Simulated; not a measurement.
PdPt under changes of volume

One of the cells (15.117 Å³/atom); the others are scaled copies at fixed shape and fractional positions:

```xyz
2
Lattice="1.3834 0.7987 4.5604 -1.3834 0.7987 4.5604 0.0000 -1.5974 4.5604" Properties=species:S:1:pos:R:3 pbc="T T T"
Pt    0.0000    0.0000    6.8406
Pd    0.0000    0.0000    0.0000
```

The cell comes from a database or a generator and needn't be the stable form of this composition.

| Quantity | Value |
| --- | --- |
| Program | unnamed code |
| Functional | PBEsol |
| Potentials or basis | built-in PAW |
| Cutoff | 420 eV (not typed: the program's choice for these potentials) |
| k mesh | 11 × 11 × 11 |
| Occupations | fermi-dirac, width 0.05 eV |
| Spin | no spin polarisation |

```tsv
volume (Å³/atom)	energy over the lowest point (meV/atom)	pressure (GPa)
14.210	15.43	10.1
14.512	2.40	4.1
14.814	0.00	-1.2
15.117	?	?
15.419	22.03	-9.8
15.721	44.23	-13.3
16.024	72.59	-16.4
```

Problem. What does the run at 15.117 Å³/atom give?

Solution. Energy over the lowest point 6.94 meV/atom; pressure -5.8 GPa.

Worked out: A Birch-Murnaghan fit of order 3 (a polynomial in V^(-2/3)) to the other rows has its minimum at 14.73 Å³/atom with B0 = V·E''(V) = 249 GPa and B' = 5.6 at fixed shape and positions, which overstates the stiffness. It gives 6.97 meV/atom at 15.117 Å³/atom, against the run's 6.94, and -dE/dV = -5.9 GPa, against -5.8.

Energies are extrapolated to zero smearing.

Caveats: the PAW data sets come from PBE, with cores solved anew for the run's functional, which leaves a small shift of forces and pressure.

Timing: 7 timed runs behind this (PBEsol single point; inputs of 2 atoms) needed 3.3 to 5.1 s of wall time each (median 3.5 s), on one thread of Intel Xeon at 2.3 GHz. Launch command: `dft run input.yaml --threads 1 --pin off --max-ram 3584MiB --backend cpu --events-out ev --progress --plain --runs-dir out`. The hosts were shared, so the times are rough. The program was a development build.
